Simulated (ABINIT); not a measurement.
**PtSeS in ABINIT: the effect of functional**

The system is PtSeS.

```
CELL_PARAMETERS angstrom
3.68248 0.00000 0.00000
-1.84124 3.18912 0.00000
0.00000 0.00000 5.42638
ATOMIC_POSITIONS crystal
Pt 0.33333 0.66667 0.00807
Se 0.00000 0.00000 0.76167
S 0.66667 0.33333 0.23026
```

The cell comes from a database or a generator and needn't be the stable form of this composition.

Alike in all runs:

* Program: ABINIT 10.8.3 (patched build)
* Task: band structure
* k mesh: 8 × 8 × 5
* Occupations: fermi-dirac, width 0.05 eV
* Spin: no spin polarisation

```csv
functional,potentials or basis,cutoff,gap on the mesh (eV),pressure (GPa),largest force (eV/Å)
LDA,JTH PAW LDA v2.0,544 eV,?,?,?
PBEsol,JTH PAW PBE v2.0,544 eV,0.46,-4.5,0.41
r2SCAN,JTH PAW PBE v2.0,653 eV,0.63,-2.6,0.30
```

**Question.** What does the run with functional LDA give?

**Answer.** gap on the mesh 0.44 eV; pressure -7.2 GPa; largest force 0.59 eV/Å.

Caveats: spin-orbit coupling is left out, which moves the levels of the heavy elements; the mesh misses the band edges, which the band path finds closer together (some runs); the PAW data sets were made with another functional, which shifts forces and pressure a little (some runs); this functional lacks dispersion, which binds the layers, so the pressure and a relaxed spacing across them are unreliable (some runs).

Wall times with 3 atoms in the input: LDA band structure, 2.1 min; PBEsol band structure, 2.3 min; r2SCAN band structure, 7.6 min. They ran on one thread of AMD EPYC 7R43 (Zen 3). Launch command: `abinit run.abi > log 2>&1`. The times give a sense of scale, and aren't a controlled comparison. The hosts were shared with other jobs, which can slow a run.
